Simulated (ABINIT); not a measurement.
Here is an ABINIT 10.8.3 (patched build) calculation.

Contents of run.abi:

```
# Pseudopotentials
pp_dirpath "./"
pseudos "S.upf, O.upf, C.upf"

# Structure
acell 8.1415803553 8.1415803553 8.1415803554
rprim
     0.7645612822     0.4414196621     0.4696751299
    -0.7645612822     0.4414196621     0.4696751299
     0.0000000000    -0.8828393242     0.4696751299
ntypat 3
znucl 16 8 6
natom 3
typat 1 2 3
xred
   0.5410040000   0.5410040000   0.5410040000
   0.9914930000   0.9914930000   0.9914930000
   0.7977030000   0.7977030000   0.7977030000

# Plane-wave basis
ecut 35.0

# k points
kptopt 3
ngkpt 5 5 5
nshiftk 1
shiftk 0.0 0.0 0.0
istwfk *1

# Exchange and correlation
ixc 7

# Bands and occupations
nband 8
occopt 1

# SCF cycle
nstep 80
diemac 6.0
tolvrs 1.0e-13

# Output
iomode 3
prteig 0
prtebands 0
prtwf 0
prtden 0

# Berry phase
berryopt -1
rfdir 1 1 1
```

Potentials or basis: PseudoDojo NC SR LDA v0.4.1 standard.

Command:

```bash
$ abinit run.abi > log 2>&1
```

Task: What does it give for the largest force?

Result: 1.349 eV/Å.

Berry-phase polarisation on one branch (C/m²; x, y, z):
| part | x | y | z |
| --- | --- | --- | --- |
| electronic | 0.000 | 0.000 | -0.554 |
| ionic | 0.000 | 0.000 | 0.493 |
| total, folded by quanta | 0.000 | 0.000 | -0.061 |
| quantum along a1 | 0.694 | 0.401 | 0.426 |
| quantum along a2 | -0.694 | 0.401 | 0.426 |
| quantum along a3 | 0.000 | -0.801 | 0.426 |

Caveat: forces of over 1 eV/Å show positions far from the minimum, so gaps and moduli don't describe the material at rest.

The ABINIT run behind this (3 atoms in its input) took 4.6 min of wall time on one thread of Arm Neoverse V1. The host was shared, so the time is rough.
